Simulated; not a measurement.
## MnRh: the effect of functional

Crystal: MnRh.

```xyz
2
Lattice="3.1037 0.0000 0.0000 0.0000 3.1037 0.0000 0.0000 0.0000 3.1037" Properties=species:S:1:pos:R:3 pbc="T T T"
Rh    1.5519    1.5519    1.5519
Mn    0.0000    0.0000    0.0000
```

The cell isn't the ideal one: volume scaled by 1.06.

Alike in all runs:

- Program: an electronic-structure code
- Task: single point
- Potentials or basis: all-electron LAPW, scalar-relativistic
- Cutoff: 265 eV (chosen from the basis error)
- Basis error allowed: 0.001 eV/atom
- k mesh: 9 × 9 × 9
- Occupations: fermi-dirac, width 0.05 eV
- Spin: collinear spin, ferromagnetic start
- Starting moments: [0.6, 4.0] μB

One run gave: pressure -18.1 GPa; moment 4.10 μB. Which functional did it use?
A. r2SCAN
B. PBEsol
C. LDA

B.

```tsv
functional	pressure (GPa)	moment (μB)
LDA	-23.7	4.10
PBEsol	-18.1	4.10
r2SCAN	-11.4	4.28
```

Run times: 3 timed runs behind this (inputs of 2 atoms) needed 12 to 35 s of wall time each, on 2 threads of Intel Xeon Platinum 8375C (Ice Lake). The hosts were shared, so the times are rough. The program was a development build.
